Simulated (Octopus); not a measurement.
# HfTe2 (P-3m1) in Octopus: reference runs

How does HfTe2 come out in PBEsol? The cell is run as given.

All numbers are computed with Octopus 16.4; they aren't measurements. Logs are shortened: lines on timing, memory, paths and dates and some standing lists are left out, and cuts for length are marked.

**1. Starting point**

Symmetry: P-3m1, No. 164, trigonal system. Conventional cell: a = 3.992 Å, b = 3.992 Å, c = 7.032 Å, α = 90.00°, β = 90.00°, γ = 120.00°. Hf (site symmetry -3m) has 6 Te at 2.89 Å as nearest neighbours. Te (site symmetry 3m) is surrounded by 3 Hf at 2.89 Å.

The cell is a database's computed one.

**2. Single point, PBEsol**

File inp:

```
CalculationMode = gs
UnitsOutput = eV_Angstrom
PeriodicDimensions = 3
ExperimentalFeatures = yes
PseudopotentialSet = pseudodojo_pbesol
%LatticeParameters
 1*angstrom | 1*angstrom | 1*angstrom
%
%LatticeVectors
 3.9924001523 | 0 | 0
 -1.9962000762 | 3.457519954 | 0
 0 | 0 | 7.03236271
%
%ReducedCoordinates
 "Hf" | 0 | 0 | 0
 "Te" | 0.6666666667 | 0.3333333333 | 0.75269935
 "Te" | 0.3333333333 | 0.6666666667 | 0.24730065
%
%Spacing
 0.12476250*angstrom | 0.12476250*angstrom | 0.12557791*angstrom
%
DerivativesOrder = 8
%KPointsGrid
 8 | 8 | 4
%
KPointsUseSymmetries = yes
XCFunctional = gga_x_pbe_sol + gga_c_pbe_sol
SmearingFunction = fermi_dirac
Smearing = 0.05*eV
ExtraStates = 9
Eigensolver = chebyshev_filter
ConvRelDens = 3e-7
MaximumIter = 120
```

Potentials or basis: pseudodojo_pbesol (PseudoDojo 0.4, PBEsol).

Started as:

```console
$ OMP_NUM_THREADS=1 octopus > out.log
```

out.log:

```text
Running octopus

[... 13 lines left out ...]

Input: [AllElectronType = no]
Input: [PseudopotentialSet = pseudodojo_pbesol]
Reading Coordinates from ReducedCoordinates block

****************************** Species *******************************
  Species 'Hf'
    type             : pseudopotential
    file             : 'Hf.upf'
    file format      : UPF2
    valence charge   : 12.0
    atomic number    :  72
    form on file     : kleinman-bylander
    lmax             : 3
    llocal           : -1
    projectors per l : 2
    total projectors : 8
    application form : kleinman-bylander
    orbitals         : 10
    bound orbitals   : 10

  Species 'Te'
    type             : pseudopotential
    file             : 'Te.upf'
    file format      : UPF2
    valence charge   : 16.0
    atomic number    :  52
    form on file     : kleinman-bylander
    lmax             : 2
    llocal           : -1
    projectors per l : 2
    total projectors : 6
    application form : kleinman-bylander
    orbitals         :  9
    bound orbitals   :  9

**********************************************************************

***************************** Symmetries *****************************
Space group No.  164
International: P-3m1
Schoenflies: D3d^3
Info: The system has    12 symmorphic symmetries that can be used.
  Index                Rotation matrix                      Fractional translations
    1 :     1   0   0     0   1   0     0   0   1      0.000000    0.000000    0.000000
    2 :    -1   0   0     0  -1   0     0   0  -1      0.000000    0.000000    0.000000
    3 :     0   1   0    -1  -1   0     0   0   1      0.000000    0.000000    0.000000
    4 :     0  -1   0     1   1   0     0   0  -1      0.000000    0.000000    0.000000
    5 :    -1  -1   0     1   0   0     0   0   1      0.000000    0.000000    0.000000
    6 :     1   1   0    -1   0   0     0   0  -1      0.000000    0.000000    0.000000
    7 :     0   1   0     1   0   0     0   0  -1      0.000000    0.000000    0.000000
    8 :     0  -1   0    -1   0   0     0   0   1      0.000000    0.000000    0.000000
    9 :     1   0   0    -1  -1   0     0   0  -1      0.000000    0.000000    0.000000
   10 :    -1   0   0     1   1   0     0   0   1      0.000000    0.000000    0.000000
   11 :    -1  -1   0     0   1   0     0   0  -1      0.000000    0.000000    0.000000
   12 :     1   1   0     0  -1   0     0   0   1      0.000000    0.000000    0.000000
Info: The system also has     0 nonsymmorphic symmetries (not used for electrons).
**********************************************************************

Input: [CurvMethod = curv_affine]
Input: [DerivativesStencil = stencil_stargeneral]

****************************** Lattice *******************************
  Lattice Vectors [A]
    3.992400    0.000000    0.000000
   -1.996200    3.457520    0.000000
    0.000000    0.000000    7.032363
  Cell volume =            97.0734 [A^3]
  Reciprocal-Lattice Vectors [A^-1]
    1.573786    0.908626   -0.000000
    0.000000    1.817252    0.000000
    0.000000   -0.000000    0.893467
  Cell angles [degree]
    alpha =   90.000
    beta  =   90.000
    gamma =  120.000
**********************************************************************

Checking if the generated full k-point grid is symmetric

    35 k-points generated from parameters :
 ---------------------------------------------------
    n =    8    8    4

    s1  =  0.00  0.00  0.00

   index |      weight  |             coordinates              |
       1 |     0.003906 |    0.000000    0.000000    0.000000  |
       2 |     0.023438 |    0.125000    0.000000    0.000000  |
       3 |     0.007812 |    0.000000    0.000000    0.250000  |
[... 90 lines left out ...]
    local part     =  1.2 A
    non-local part =  1.5 A
    orbitals       =  5.1 A

Input: [RelativisticCorrection = non_relativistic]
[... 11 lines left out ...]
      Block       2 contains       4 states:       5 -       8
      Block       3 contains       4 states:       9 -      12
      Block       4 contains       4 states:      13 -      16
      Block       5 contains       4 states:      17 -      20
      Block       6 contains       4 states:      21 -      24
      Block       7 contains       4 states:      25 -      28
      Block       8 contains       3 states:      29 -      31
Info: Ground-state allocation done.
Info: Could not find 'restart/gs' directory for restart.
[... 18 lines left out ...]
** Warning:
**   Cannot do LCAO for all states because there are not enough atomic orbitals.
**   Required: 31. Available: 28. 3 orbitals will be randomized.

Info: Unnormalized total charge =     44.010396
Info: Renormalized total charge =     44.000000

** Warning:
**   Symmetrization discrepancy ratio (scalar) =  3.53915E-06

Info: Setting up Hamiltonian.
Info: Performing initial LCAO calculation with     28 orbitals.
Info: Getting Hamiltonian matrix elements.

Eigenvalues [eV]
 #st  Spin   Eigenvalue      Occupation
#k =       1, k = (  0.000000,  0.000000,  0.000000)
   1   --   -57.448495       2.000000
   2   --   -32.099864       2.000000
   3   --   -32.099727       2.000000
   4   --   -32.098404       2.000000
   5   --   -32.098279       2.000000
   6   --   -32.080100       2.000000
[... 20 lines left out ...]
  27   --     9.132667       0.000000
  28   --     9.490022       0.000000
#k =       2, k = (  0.125000,  0.000000,  0.000000)
   1   --   -57.435494       2.000000
   2   --   -31.784391       2.000000
   3   --   -31.783242       2.000000
   4   --   -31.770847       2.000000
   5   --   -31.770178       2.000000
   6   --   -31.368370       2.000000
[... 20 lines left out ...]
  27   --     9.589677       0.000000
  28   --    10.303090       0.000000
[... 33 further k-points ...]
Fermi energy =     7.769299 eV
Generating random wavefunctions for states       29 and above
Orthogonalizing wavefunctions.
Info: Ground-state restart information will be written to 'restart/gs'.
Info: SCF using complex wavefunctions.
Info: Starting SCF iteration.

** Warning:
**   Symmetrization discrepancy ratio (scalar) =  7.04105E-03

*********************** SCF CYCLE ITER #    1 ************************
 etot  = -7.24756089E+03 abs_ev   =  1.61E+02 rel_ev   =  1.75E-01
 ediff =        2.66E+02 abs_dens =  1.88E+00 rel_dens =  4.27E-02
Matrix vector products: 875
Converged eigenvectors: 0

#  State  KPoint  Eigenvalue [eV]  Occupation    Error
      1       1      -57.450707    2.000000   ( 1.4E-06)
      1       3      -57.450707    2.000000   ( 2.3E-06)
      1       9      -57.450707    2.000000   ( 1.5E-05)
      1       2      -57.450491    2.000000   ( 2.8E-06)
      1       6      -57.450491    2.000000   ( 4.3E-06)
      1       5      -57.450491    2.000000   ( 4.6E-06)
      1      13      -57.450491    2.000000   ( 1.8E-05)
      1       4      -57.450121    2.000000   ( 7.7E-06)
[... 23 lines left out ...]
     31      25       15.492296    0.000000   ( 2.0E-01)
     31       6       15.657906    0.000000   ( 2.2E-01)
     31      24       15.703934    0.000000   ( 1.5E-01)
     31      10       15.760857    0.000000   ( 2.0E-01)
     31      32       15.841891    0.000000   ( 2.2E-01)
     31       2       16.282263    0.000000   ( 1.9E-01)
     31      29       16.392737    0.000000   ( 1.9E-01)
     31      34       17.135371    0.000000   ( 2.0E-01)

Density of states:

-----------------------%----------------------------------------------
-----------------------%----------------------------------------------
-----------------------%----------------------------------------------
-----------------------%----------------------------------------------
-----------------------%----------------------------------------------
-----------------------%----------------------------------------------
-----------------------%----------------------------------------------
-----------------------%-----%----------------------------------------
-----------------------%-----%-----------------%-------%--------------
%----------------------%-----%-----------------%-----%%%%-%%%%%%%%-%--
                                                         ^

Fermi energy =     4.667383 eV

**********************************************************************

*********************** SCF CYCLE ITER #    2 ************************
 etot  = -7.23921067E+03 abs_ev   =  3.91E+00 rel_ev   =  4.27E-03
 ediff =        3.07E-01 abs_dens =  7.83E-01 rel_dens =  1.78E-02
Matrix vector products: 875
Converged eigenvectors: 0
[... 175 lines left out ...]
*********************** SCF CYCLE ITER #   17 ************************
 etot  = -7.23351624E+03 abs_ev   =  3.89E-05 rel_ev   =  4.23E-08
 ediff =        1.49E-06 abs_dens =  4.94E-06 rel_dens =  1.12E-07
Matrix vector products: 875
Converged eigenvectors: 71

#  State  KPoint  Eigenvalue [eV]  Occupation    Error
      1       1      -58.453331    2.000000   ( 1.7E-08)
      1       3      -58.453331    2.000000   ( 2.5E-08)
      1       9      -58.453331    2.000000   ( 2.5E-08)
      1       2      -58.453136    2.000000   ( 2.5E-08)
      1       6      -58.453136    2.000000   ( 2.5E-08)
      1       5      -58.453136    2.000000   ( 2.2E-08)
      1      13      -58.453136    2.000000   ( 2.2E-08)
      1       4      -58.452802    2.000000   ( 2.0E-08)
[... 23 lines left out ...]
     31      23       12.891296    0.000000   ( 1.9E-02)
     31      12       12.999036    0.000000   ( 1.3E-02)
     31      35       13.011683    0.000000   ( 1.4E-02)
     31       2       13.036159    0.000000   ( 6.6E-03)
     31      28       13.130944    0.000000   ( 1.7E-02)
     31      29       13.306246    0.000000   ( 1.1E-02)
     31       1       13.414626    0.000000   ( 5.7E-02)
     31      18       13.444722    0.000000   ( 1.0E-02)

Density of states:

--------------------------%-------------------------------------------
--------------------------%-------------------------------------------
--------------------------%-------------------------------------------
--------------------------%-------------------------------------------
--------------------------%-------------------------------------------
--------------------------%-------------------------------------------
--------------------------%-------------------------------------------
--------------------------%---%---------------------------------------
--------------------------%---%-------------------%-------%-----%-----
%-------------------------%---%-------------------%-----%%%%-%%%%%%%%-
                                                            ^

Fermi energy =     4.524531 eV

**********************************************************************

Info: SCF converged in   17 iterations

** Warning:
**   Some of the states are not fully converged!

Info: Number of matrix-vector products:      14875
Info: Finished writing information to 'restart/gs'.

Octopus emitted 21 warnings.
```

Wall time 34 min (1 thread of AMD EPYC 7R43 (Zen 3), shared host); peak memory 2.6 GiB.

What came out:

| Quantity | Value |
| --- | --- |
| Free energy | -7233.5225 eV |
| Largest force | 0.012 eV/Å |
| Band gap on the k mesh | none (metal or under the smearing width) |

Forces on the atoms (eV/Å):
```
Hf   0.000  0.000  0.000
Te   0.000  0.000  0.012
Te   0.000  0.000 -0.012
```

Levels at points of the mesh, in eV from the Fermi level:
```csv
k point,band 20,band 21,band 22,band 23,band 24,band 25
"(0.00, 0.00, 0.00)",-0.21,0.31,0.31,0.85,0.88,0.88
"(0.00, 0.00, 0.50)",-2.15,0.18,0.18,0.87,0.87,1.33
"(0.50, 0.00, 0.00)",-2.32,-2.19,-1.27,0.11,2.33,2.33
"(0.50, 0.00, 0.50)",-2.32,-1.32,-1.04,-0.08,2.33,2.34
```

 Spin-orbit coupling is left out, which matters for the levels of Hf, Te.
